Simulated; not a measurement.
# LaNi3 (R-3m): the equilibrium volume

Aim: the volume at which the pressure of LaNi3 (R-3m) vanishes.

Computed with an electronic-structure code (DFT PBE, scalar-relativistic, plane waves, PAW, unless a step's input says otherwise).

9 further runs of the same task are left out: 5 that didn't finish, 4 set aside as unsound or not needed. Runs told in other sessions of the task aren't counted.

### Step 1. The system as given

The structure is trigonal, space group R-3m (No. 166). Conventional cell: a = 5.103 Å, b = 5.103 Å, c = 25.093 Å, α = 90.00°, β = 90.00°, γ = 120.00°. La (site symmetry 3m) is surrounded by 12 Ni at 2.96 to 3.06 Å and 3 La at 3.18 Å. La (site symmetry -3m) is surrounded by 18 Ni at 2.95 to 3.30 Å. Ni (site symmetry -3m) has 6 Ni at 2.56 Å and 6 La at 3.01 Å in its first shell of neighbours. Around Ni (site symmetry 3m) lie 9 Ni at 2.56 to 2.95 Å and 3 La at 2.95 Å. Ni (site symmetry m) is surrounded by 7 Ni at 2.55 to 2.56 Å and 3 La at 2.96 to 3.06 Å.

As a file:

```
La Ni
1.0
     2.55145    1.47308    8.36437
    -2.55145    1.47308    8.36437
     0.00000   -2.94616    8.36437
La Ni
3 9
Cartesian
  0.0000 0.0000 3.5883
  0.0000 0.0000 21.5048
  0.0000 0.0000 0.0000
  0.0000 0.0000 12.5465
  0.0000 0.0000 8.3635
  0.0000 0.0000 16.7296
  1.2757 -0.7365 10.4546
  0.0000 1.4731 10.4546
  -1.2757 -0.7365 10.4546
  -1.2757 0.7365 14.6385
  1.2757 0.7365 14.6385
  0.0000 -1.4731 14.6385
```

Starting moments: Ni 0.80 μB.

### Step 2. At the starting volume (PBE, 6×6×6 mesh)

input.yaml reads:

```yaml
crystal:
  lattice:
    - [2.55144729, 1.47307878, 8.3643663]
    - [-2.55144729, 1.47307878, 8.3643663]
    - [0.0, -2.94615756, 8.3643663]
  atoms:
    - { symbol: La, position: [0.143, 0.143, 0.143] }
    - { symbol: La, position: [0.857, 0.857, 0.857] }
    - { symbol: La, position: [0.0, 0.0, 0.0] }
    - { symbol: Ni, position: [0.5, 0.5, 0.5], spin: 0.8 }
    - { symbol: Ni, position: [0.3333, 0.3333, 0.3333], spin: 0.8 }
    - { symbol: Ni, position: [0.6667, 0.6667, 0.6667], spin: 0.8 }
    - { symbol: Ni, position: [0.5833, 0.0833, 0.5833], spin: 0.8 }
    - { symbol: Ni, position: [0.5833, 0.5833, 0.0833], spin: 0.8 }
    - { symbol: Ni, position: [0.0833, 0.5833, 0.5833], spin: 0.8 }
    - { symbol: Ni, position: [0.4167, 0.9167, 0.4167], spin: 0.8 }
    - { symbol: Ni, position: [0.9167, 0.4167, 0.4167], spin: 0.8 }
    - { symbol: Ni, position: [0.4167, 0.4167, 0.9167], spin: 0.8 }
basis:
  ecutwfc: 420
kpoints:
  mp_grid: { grid: [6, 6, 6] }
hamiltonian:
  xc: pbe
scf:
  occupations: { method: gaussian, width: 0.1 }
  lower_state_search: "off"
output:
  forces: true
  stress: true
  eigenvalues: true
  populations: true
magnetization:
  spin_polarized: true
```

Launch:

```console
$ dft run input.yaml --threads 8 --pin off --max-ram 14336MiB --backend cpu --events-out ev --progress --plain --runs-dir out
```

The program printed, cut to the lines that bear on the results:

```text
Warning: RAYON_NUM_THREADS=8 ignored (pool sized by the plan → 8); use --threads N
[...]
La: projections on atomic orbitals take those of the free atom [Kr 4d10] 4f0 5s2 5p6 5d1 6s2, of charge +0.00 (hamiltonian.pseudopotentials.projection_atoms); the dataset's partial waves leave at most 1.9e-5 of an orbital's norm unspanned inside its sphere
[...]
Pseudopotentials: kind: paw
Pseudopotential: La, paw, valence charge 11, recommended cutoff 420 eV (normal), La.paw
Pseudopotential: Ni, paw, valence charge 18, recommended cutoff 420 eV (normal), Ni.paw
Functional definition: PBE
[...]
Crystal: 12 atoms, lattice volume = 188.624 Å³
Basis set: ecut = 420 eV, 3687 PW (Γ), FFT grids on a1−a3, a2−a3, a3, exchange–correlation on 72×72×120 points (8 copies of the dense FFT grid, shifted against one another)
Bands: 122, of which v1, the nominal top of the filled ones, is band 98 counted from 1 (97 counted from 0)
Symmetry: 12 space group operations
Space group: R-3m (ITA 166), of the structure as read, at distance tolerance 5.7e-5 Å
Magnetic group: BNS 166.97 (UNI 1327), of the structure as read, at distance tolerance 5.7e-5 Å
k-points: 32 of 216
[...]
Starting moments: Σ|m| = 7.2 μB on 9 of 12 sites
[...]
SCF iter   1: F=—  HF=-71316.316882 eV  |F-HF|=—  |Δ(HF+E_count)|=         —  Δρ=1.41e-1 (↑8.28e-2 ↓1.41e-1)  dr2=1.66e2  dr2_m=3.83e0  M=6.051 μB ∫|m|=6.798 μB  β_m=0.30  ethr=3.10e-3  ⟨swp⟩=4.7  Hψ=26159  notcnv=0
[...]
spin=Collinear: Kerker preconditioning applied to the charge; magnetization (m = ρ↑ − ρ↓) channel mixes plain (no charge-response kernel on spin).
[...]
WARN: the starting moments were not kept: the SCF closed with an absolute magnetisation of 2.1e-5 μB, where they sum to 7.2 μB in size (9 sites). That is at most 0.1 of that sum. Measured as dr2_m measures the in/out step, that magnetisation stands 4.1e-11 eV from none, at or under the [...]
SCF converged after 25 iterations
Magnetization: -0.0000 μB (97.5000 up, 97.5000 down)
Absolute magnetization: 0.0000 μB (∫|ρ↑−ρ↓|, with the PAW one-centre terms)
Spin contamination: 0.0000 ħ² per cell (⟨S²⟩ above its minimum at these occupations)
[...]
Free energy (F): -71311.430597 eV
[...]
E sigma→0 (E₀):  -71311.403864 eV
Entropy (-TS):   -0.053464 eV (-4.455 meV/atom)
Fermi energy:    15.836155 eV
[...]
--- Forces (eV/Å), atoms counted from 1 ---
  atom   1  La     0.00000000    -0.00000000    -0.69018031
  atom   2  La    -0.00000000     0.00000000     0.69018031
  atom   3  La     0.00000000     0.00000000     0.00000000
  atom   4  Ni    -0.00000000     0.00000000     0.00000000
  atom   5  Ni     0.00000000    -0.00000000    -0.20428116
  atom   6  Ni    -0.00000000     0.00000000     0.20428116
  atom   7  Ni    -0.07037877     0.04063320    -0.38856215
  atom   8  Ni     0.00000000    -0.08126640    -0.38856215
[...]
--- Stress (GPa, compression-positive) ---
       -1.816467      -0.000000      -0.000000
       -0.000000      -1.816467      -0.000000
        0.000000      -0.000000      -2.695175
  P = ⅓ Tr σ = -2.1094 GPa (-21.094 kbar)
--- Band table (eV; the first three rows and the last of 64) ---
[...]
--- Löwdin populations: 12 sites ---
  site symbol       q [e]    m [muB]
     0     La     11.3935    -0.0000
     1     La     11.3935    -0.0000
     2     La     11.3027     0.0000
     3     Ni     17.6343     0.0000
     4     Ni     17.7397    -0.0000
     5     Ni     17.7397    -0.0000
     6     Ni     17.7018    -0.0000
     7     Ni     17.7018    -0.0000
     8     Ni     17.7018    -0.0000
     9     Ni     17.7018    -0.0000
    10     Ni     17.7018    -0.0000
    11     Ni     17.7018    -0.0000
  spilling = 0.008134 (of n_electrons = 195.000000)
```

Wall time 28 s (8 threads of Arm Neoverse V2, shared host); peak memory 1.9 GiB.

Result: volume 15.719 Å³/atom, pressure -2.11 GPa, metallic, no moment left.

(Continued in part 2 of 2.)
